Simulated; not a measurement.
# SiO2 (P3_121): further runs

One crystal, SiO2, is run at these levels: PBEsol, r2SCAN; tasks: relaxation of cell and atoms.

Program: an electronic-structure code. These are calculated values, not measurements. Logs are shortened: lines on timing, memory, paths and dates and some standing lists are left out, and cuts for length are marked.

**1. Starting point**

Symmetry: P3_121, No. 152, trigonal system. Conventional cell: a = 4.915 Å, b = 4.915 Å, c = 5.431 Å, α = 90.00°, β = 90.00°, γ = 120.00°. Si (site symmetry 2) is surrounded by 4 O at 1.61 to 1.62 Å. Around O (site symmetry 1) lie 2 Si at 1.61 to 1.62 Å.

The cell comes from a database or a generator and needn't be the stable form of this composition.

**2. Relaxation of cell and atoms, PBEsol**

input.yaml

```yaml
crystal:
  lattice:
    - [4.9149661767, 0.0, 0.0]
    - [-2.4574830884, 4.2564855678, 0.0]
    - [0.0, 0.0, 5.43130114]
  atoms:
    - { symbol: Si, position: [0.46891141, 0.0, 0.3333333333] }
    - { symbol: Si, position: [0.0, 0.46891141, 0.6666666667] }
    - { symbol: Si, position: [0.53108859, 0.53108859, 0.0] }
    - { symbol: O, position: [0.85582882, 0.58660571, 0.8817756867] }
    - { symbol: O, position: [0.73077689, 0.14417118, 0.5484423533] }
    - { symbol: O, position: [0.41339429, 0.26922311, 0.21510902] }
    - { symbol: O, position: [0.14417118, 0.73077689, 0.4515576467] }
    - { symbol: O, position: [0.58660571, 0.85582882, 0.1182243133] }
    - { symbol: O, position: [0.26922311, 0.41339429, 0.78489098] }
hamiltonian:
  xc: pbesol
  pseudopotentials: { kind: paw }
kpoints:
  mp_grid: { grid: [6, 6, 5] }
scf:
  occupations: { method: fermi_dirac, width: 0.05 }
output:
  forces: true
  stress: true
  eigenvalues: true
  write_density: true
  write_potential: true
  elf: true
  volumetric_format: npy
relax:
  f_tol: 0.01
  max_steps: 40
  cell: { stress_tol: 0.05 }
```

Potentials or basis: built-in PAW.

Run with:

```sh
dft run input.yaml --threads 4 --pin off --max-ram 11264MiB --backend cpu --events-out ev --progress --plain --runs-dir out
```

The log of the run:

```text
Warning: RAYON_NUM_THREADS=4 ignored (pool sized by the plan → 4); use --threads N
Engine: dft, x86_64-unknown-linux-gnu
Pseudopotentials: kind: paw
Pseudopotential: Si, paw, valence charge 4, recommended cutoff 420 eV (normal), Si.paw
Pseudopotential: O, paw, valence charge 6, recommended cutoff 420 eV (normal), O.paw
Functional definition: PBEsol
  exchange = pbesol_x
  correlation = pbesol_c
Crystal: 9 atoms, lattice volume = 113.625 Å³
Basis set: ecut = 420 eV, 2209 PW (Γ), exchange–correlation on 72×72×80 points (8 copies of the dense FFT grid, shifted against one another)
Bands: 33, of which v1, the nominal top of the filled ones, is band 24 counted from 1 (23 counted from 0)
Symmetry: 6 space group operations
Space group: P3121 (ITA 152), of the structure as read, at distance tolerance 4.8e-5 Å
k-points: 27 of 180 (time reversal used)
Non-local potential: Si, projectors of the file, l = 0: 2, l = 1: 2, l = 2: 2
Non-local potential: O, projectors of the file, l = 0: 2, l = 1: 2, l = 2: 1
PAW form: soft (Blöchl's): semilocal exchange-correlation on the pseudo side does not see the compensation charge
PAW frozen core: Si, regenerated for the run's functional, and the local potential with it (the file was generated under x = pbe(κ = 0.804, μ = 0.2195149727645171), c = pbe(β = 0.06672455060314922))
PAW frozen core: O, regenerated for the run's functional, and the local potential with it (the file was generated under x = pbe(κ = 0.804, μ = 0.2195149727645171), c = pbe(β = 0.06672455060314922))
PAW one-centre angular grid: Si, 110 points (default); XC on 64 Gauss nodes
PAW one-centre angular grid: O, 110 points (default); XC on 64 Gauss nodes
Initial density: superposition of atomic densities (neutral atoms: chi_scale 0, normalization atom), corrected by the library's trained network
Initial wavefunctions: pseudopotential atomic-orbital guess
Functional: x = pbesol(κ = 0.804, μ = 0.12345679012345678), c = pbesol(β = 0.046)
SCF iter   1: F=—  HF=-5239.863516 eV  |F-HF|=—  |Δ(HF+E_count)|=         —  Δρ=1.22e-2  dr2=1.28e-1  ethr=1.77e-3  ⟨swp⟩=6.9  Hψ=4907  notcnv=0  defer=23
preconditioner: auto → Resta (q_TF=auto, 2.363 Å⁻¹)  ε∞=3.1  [insulator: Δε(μ)=5.714 eV  Ē_g=16.734 eV  σ=0.050 eV  W_gap=1.00  n_scr=22 (ndim 8)  ℏωp=24.1 eV  f_vac=0.113  D(μ)=0.00/eV (n_scr^D=0)  ε∞_Penn≈3.1]
SCF iter   2: F=—  HF=-5239.827357 eV  |F-HF|=—  |Δ(HF+E_count)|=   3.62e-2  Δρ=1.63e-3  dr2=1.14e-3  ethr=2.66e-4  ⟨swp⟩=2.2  Hψ=1730  notcnv=0  defer=71
SCF iter   3: F=—  HF=-5239.827763 eV  |F-HF|=—  |Δ(HF+E_count)|=   4.06e-4  Δρ=7.77e-4  dr2=4.37e-4  ethr=2.38e-6  ⟨swp⟩=2.8  Hψ=1516  notcnv=0  defer=71
SCF iter   4: F=—  HF=-5239.828005 eV  |F-HF|=—  |Δ(HF+E_count)|=   2.42e-4  Δρ=1.72e-4  dr2=3.22e-5  ethr=9.10e-7  ⟨swp⟩=2.9  Hψ=1258  notcnv=0  defer=71
SCF iter   5: F=—  HF=-5239.828029 eV  |F-HF|=—  |Δ(HF+E_count)|=   2.47e-5  Δρ=2.42e-5  dr2=1.06e-6  ethr=6.70e-8  ⟨swp⟩=2.9  Hψ=1685  notcnv=0  defer=71
[... 75 lines left out ...]
--- Per-component energies (eV) ---
  E_band       = -215.595698
  E_kinetic    = 1202.286974
  E_local      = -2960.613125  (includes V_loc(G=0)·N_el)
  E_nonlocal   = 362.864402
  E_hartree    = 1057.551786
  E_xc         = -604.452871
  E_vxc        = -705.758037  (∫ρ·V_xc dr)
  E_paw        = -2417.624410  (= ΣΔE_a)
  E_vpaw       = -229.494923  (= ΣTr[D̂ρ^β])
  E_aug_tail   = 0.015588  (compensation charges beyond the density's cutoff)
  E_ewald      = -1880.176506
  E_core_change = 0.306409  (= ΣΔE_core)
  E_smearing   = -0.000000  (= −TS)
  E_closure    = -0.000000  (closes the sum)
  Σ components = -5239.841753   (vs F -5239.841753, Δ=0.00e0)
--- Forces (eV/Å), atoms counted from 1 ---
  atom   1  Si     0.00055079     0.00000000    -0.00000000
  atom   2  Si    -0.00027539     0.00047700    -0.00000000
  atom   3  Si    -0.00027539    -0.00047700    -0.00000000
  atom   4  O      0.00071541    -0.00000149    -0.00103448
  atom   5  O     -0.00035899    -0.00061882    -0.00103448
  atom   6  O     -0.00035642     0.00062031    -0.00103448
  atom   7  O     -0.00035642    -0.00062031     0.00103448
  atom   8  O     -0.00035899     0.00061882     0.00103448
  atom   9  O      0.00071541     0.00000149     0.00103448
  max |Σ_I F_I| component: 3.61e-17 eV/Å
--- Stress (GPa, compression-positive) ---
        0.022445      -0.000000       0.000000
       -0.000000       0.022445      -0.000000
        0.000000      -0.000000       0.007211
  P = ⅓ Tr σ = 0.0174 GPa (0.174 kbar)
--- Band table (eV; the first three rows and the last of 27) ---
  k-point 0: bands = ["-16.9813", "-15.4687", "-15.4687", "-14.8246", "-14.8059", "-14.8059", "-5.9302", "-5.9302", "-3.1035", "-3.0949", "-2.9002", "-2.9002", "-0.6248", "-0.6248", "-0.4092", "-0.1572", "0.8166", "0.8166", "0.8338", "1.2719", "1.2719", "1.5908", "1.9622", "1.9622", "7.9963", "11.3323", "11.3323", "11.7799", "11.7799", "12.9907", "13.6023", "14.2692", "14.6401"]
  k-point 1: bands = ["-16.9039", "-15.9103", "-15.0910", "-14.8243", "-14.8149", "-14.7957", "-6.5979", "-5.1071", "-3.2588", "-3.1508", "-3.1341", "-2.5885", "-0.7172", "-0.4285", "-0.3552", "-0.0280", "0.6208", "0.7404", "0.8072", "0.9006", "1.2460", "1.6897", "2.0057", "2.1517", "8.3908", "11.1885", "11.3450", "11.3842", "12.1271", "13.0061", "13.1752", "14.2899", "14.2961"]
  k-point 2: bands = ["-16.6801", "-16.3347", "-14.8683", "-14.8231", "-14.8204", "-14.7886", "-6.9745", "-4.2894", "-3.6393", "-3.2779", "-3.2584", "-2.3441", "-0.5709", "-0.3239", "-0.3090", "0.1818", "0.3800", "0.4520", "0.5849", "0.7741", "1.0900", "1.9311", "2.1506", "2.1629", "9.3664", "10.5074", "11.1238", "11.4585", "12.1709", "12.6172", "13.4258", "13.8012", "13.8292"]
  k-point 26: bands = ["-16.4001", "-15.8844", "-15.6716", "-14.9060", "-14.8708", "-14.8445", "-5.6249", "-5.1343", "-4.2564", "-2.9256", "-2.6737", "-2.6533", "-0.9626", "-0.5350", "-0.5026", "0.3248", "0.3530", "0.3732", "1.2091", "1.2100", "1.3865", "1.6052", "1.6522", "1.8432", "10.8824", "11.5856", "11.7916", "12.0975", "12.2031", "12.2581", "12.9879", "13.1287", "13.6251"]
--- Relaxed structure (5 steps of the walk, 5 accepted, 2 SCFs on fresh bases) ---
  F+E_penalty+E_count = -5239.84175265 eV   max|allowed force component| = 1.034e-3 eV/Å   (the final SCF, on the basis selected at the relaxed cell)
  cell:  # Å, volume = 115.3838 Å³
    - [4.9482256663005115, 2.9062861052599305e-11, 1.360489975340567e-18]
    - [-2.474112833175425, 4.285289130659892, -1.3604899753313395e-18]
    - [1.5034143650975062e-18, -8.679966883690475e-19, 5.44145693556377]
  atoms:
    - { symbol: Si, position: [0.47038820825276184, 1.0149461188453946e-19, 0.33333333333333337] }
    - { symbol: Si, position: [8.313169174393692e-17, 0.47038820825276195, 0.6666666666666667] }
    - { symbol: Si, position: [0.529611791747238, 0.5296117917472382, 9.703802256456282e-22] }
    - { symbol: O, position: [0.8543355657969944, 0.5874610471652705, 0.8810900724925903] }
    - { symbol: O, position: [0.7331254813682763, 0.14566443420300548, 0.547756739159257] }
    - { symbol: O, position: [0.4125389528347292, 0.2668745186317237, 0.21442340582592376] }
    - { symbol: O, position: [0.1456644342030055, 0.7331254813682763, 0.45224326084074284] }
    - { symbol: O, position: [0.5874610471652708, 0.8543355657969947, 0.11890992750740961] }
    - { symbol: O, position: [0.2668745186317238, 0.4125389528347293, 0.7855765941740763] }
```

rho_z.tsv:

```text
# z_ang	rho[e/angstrom^3]
# format = dft-planar-average/11
# lattice	4.948225666	0.000000000	0.000000000
# lattice	-2.474112833	4.285289131	-0.000000000
# lattice	0.000000000	-0.000000000	5.441456936
# sites	9
# site	14	2.327587005	0.000000000	1.813818979
# site	14	-1.163793503	2.015749476	3.627637957
# site	14	1.310319331	2.269539655	0.000000000
# site	8	2.774000259	2.517440440	4.794413686
# site	8	3.267280078	0.624214217	2.980594707
# site	8	1.381058163	1.143634474	1.166775729
# site	8	-1.093054670	3.141654657	2.460862228
# site	8	0.793167244	3.661074914	0.647043250
# site	8	0.299887425	1.767848691	4.274681207
0.000000	2.328958e-1
0.136036	2.557823e-1
0.272073	3.185457e-1
0.408109	4.011521e-1
0.544146	4.778860e-1
0.680182	5.359313e-1
[... 32 lines left out ...]
5.169384	3.185457e-1
5.305421	2.557823e-1
```

v_z.tsv:

```text
# z_ang	v_es[eV]	v_tot[eV]
# format = dft-planar-average/11
# xc	pbesol
# density_cutoff_ev	1680
# datasets	Si=:simpson_from_first_knot:soft:shift=-540422	O=:simpson_from_first_knot:soft:shift=-234619
# lattice	4.948225666	0.000000000	0.000000000
# lattice	-2.474112833	4.285289131	-0.000000000
# lattice	0.000000000	-0.000000000	5.441456936
# sites	9
# site	14	2.327587005	0.000000000	1.813818979
# site	14	-1.163793503	2.015749476	3.627637957
# site	14	1.310319331	2.269539655	0.000000000
# site	8	2.774000259	2.517440440	4.794413686
# site	8	3.267280078	0.624214217	2.980594707
# site	8	1.381058163	1.143634474	1.166775729
# site	8	-1.093054670	3.141654657	2.460862228
# site	8	0.793167244	3.661074914	0.647043250
# site	8	0.299887425	1.767848691	4.274681207
0.000000	1.948650e0	-7.081206e0
0.136036	1.766619e0	-7.288521e0
0.272073	1.604535e0	-7.511791e0
0.408109	1.734770e0	-7.459200e0
0.544146	1.838355e0	-7.447559e0
0.680182	1.849678e0	-7.568679e0
[... 32 lines left out ...]
5.169384	1.604535e0	-7.511791e0
5.305421	1.766619e0	-7.288521e0
```

It took 18 s on 4 threads of Intel Xeon Platinum 8375C at 2.90GHz (Ice Lake), shared host; peak memory 0.5 GiB.

What came out:

```
Free energy                            : -5239.8418 eV
Relaxed volume                         : 12.82 Å³/atom
Relaxed cell                           : a = 4.948 Å, b = 4.948 Å, c = 5.441 Å, α = 90.00°, β = 90.00°, γ = 120.00°
Space group after relaxing (to 0.05 Å) : P3_121 (No. 152)
Energy gained by relaxing              : 1.5 meV/atom
Ionic steps                            : 7
Pressure after relaxing                : 0.0 GPa
Band gap on the k mesh                 : 5.72 eV, indirect (least direct gap 6.03 eV)
```

The path:
| step | energy change (eV) | largest force (eV/Å) | volume (Å³) |
| --- | --- | --- | --- |
| 1 | 0.0000 | 0.1803 | 113.63 |
| 2 | -0.0060 | 0.1083 | 114.37 |
| 3 | -0.0066 | 0.0295 | 115.18 |
| 4 | -0.0070 | 0.0059 | 115.19 |
| 5 | -0.0136 | 0.0057 | 115.19 |
| 6 | -0.0129 | 0.0013 | 115.38 |
| 7 | -0.0137 | 0.0013 | 115.38 |

Final structure:
```cif
data_structure
_symmetry_space_group_name_H-M 'P 1'
_symmetry_Int_Tables_number 1
_cell_length_a 4.9482
_cell_length_b 4.9482
_cell_length_c 5.4415
_cell_angle_alpha 90.000
_cell_angle_beta 90.000
_cell_angle_gamma 120.000
_cell_volume 115.38
loop_
_atom_site_label
_atom_site_type_symbol
_atom_site_fract_x
_atom_site_fract_y
_atom_site_fract_z
_atom_site_occupancy
Si1 Si 0.47039 0.00000 0.33333 1
Si2 Si 0.00000 0.47039 0.66667 1
Si3 Si 0.52961 0.52961 0.00000 1
O1 O 0.85434 0.58746 0.88109 1
O2 O 0.73313 0.14566 0.54776 1
O3 O 0.41254 0.26687 0.21442 1
O4 O 0.14566 0.73313 0.45224 1
O5 O 0.58746 0.85434 0.11891 1
O6 O 0.26687 0.41254 0.78558 1
```

Caveat: odd divisions of the mesh miss points on the zone boundary, where band edges often lie, so the gap on the mesh can be too wide; the plane-wave basis is chosen anew once the cell has moved, so the energies of steps on either side of that aren't comparable; the pressure holds a Pulay correction of +0.6 GPa for the finite cutoff; the PAW data sets come from PBE, with cores solved anew for the run's functional, which leaves a small shift of forces and pressure. A k mesh can miss the band edges.

**3. Relaxation of cell and atoms, r2SCAN**

input.yaml: that of step 2 with these lines changed.

```diff
@@ -16,3 +16,3 @@
 hamiltonian:
-  xc: pbesol
+  xc: r2scan
   pseudopotentials: { kind: paw }
@@ -26,6 +26,2 @@
   eigenvalues: true
-  write_density: true
-  write_potential: true
-  elf: true
-  volumetric_format: npy
 relax:
```

Potentials or basis: built-in PAW.

Run with:

```sh
dft run input.yaml --threads 4 --pin off --max-ram 11264MiB --backend cpu --events-out ev --progress --plain --runs-dir out
```

It took 19 s on 4 threads of Intel Xeon Platinum 8375C at 2.90GHz (Ice Lake), shared host; peak memory 0.68 GiB.

Results (log left out):

* Free energy: -5340.2902 eV
* Relaxed volume: 12.62 Å³/atom
* Relaxed cell: a = 4.921 Å, b = 4.921 Å, c = 5.416 Å, α = 90.00°, β = 90.00°, γ = 120.00°
* Space group after relaxing (to 0.05 Å): P3_121 (No. 152)
* Energy gained by relaxing: 0.0 meV/atom
* Ionic steps: 4
* Pressure after relaxing: 0.0 GPa
* Band gap on the k mesh: 6.60 eV, indirect (least direct gap 6.90 eV)

Forces in eV/Å, atoms in the order of the input:
```
Si   0.000  0.000  0.000
Si   0.000  0.000  0.000
Si   0.000  0.000  0.000
O   -0.001  0.002  0.001
O    0.002 -0.001  0.001
O   -0.002 -0.002  0.001
O   -0.002  0.002 -0.001
O    0.002  0.001 -0.001
O   -0.001 -0.002 -0.001
```

Step by step:
```
step  energy change (eV)  largest force (eV/Å)  volume (Å³)
   1              0.0000                0.0181       113.63
   2             -0.0002                0.0131       113.62
   3             -0.0004                0.0027       113.59
   4             -0.0004                0.0027       113.59
```

Final structure:
```xyz
9
Lattice="4.9209 0.0000 0.0000 -2.4605 4.2616 0.0000 0.0000 0.0000 5.4164" Properties=species:S:1:pos:R:3 pbc="T T T"
Si    2.3079    0.0000    1.8055
Si   -1.1539    1.9987    3.6109
Si    1.3065    2.2630    0.0000
O     2.7675    2.5006    4.7776
O     3.2423    0.6146    2.9721
O     1.3716    1.1464    1.1666
O    -1.0889    3.1152    2.4443
O     0.7818    3.6470    0.6388
O     0.3071    1.7610    4.2497
```

Levels at points of the mesh, in eV from the valence-band top:
| k point | band 20 | band 21 | band 22 | band 23 | band 24 | band 25 | band 26 | band 27 | band 28 | band 29 |
| --- | --- | --- | --- | --- | --- | --- | --- | --- | --- | --- |
| (0.00, 0.00, 0.00) | -1.02 | -1.02 | -0.71 | -0.30 | -0.30 | 6.60 | 10.09 | 10.09 | 10.61 | 10.61 |
| (0.00, -0.50, 0.00) | -1.11 | -1.03 | -0.78 | -0.27 | -0.04 | 8.97 | 9.70 | 10.50 | 10.54 | 11.33 |

Caveat: odd divisions of the mesh miss points on the zone boundary, where band edges often lie, so the gap on the mesh can be too wide; the plane-wave basis is chosen anew once the cell has moved, so the energies of steps on either side of that aren't comparable; the PAW data sets come from PBE, with cores solved anew for the run's functional, which leaves a small shift of forces and pressure. r2SCAN opens gaps a little over a GGA but as a rule still falls short of measured ones.
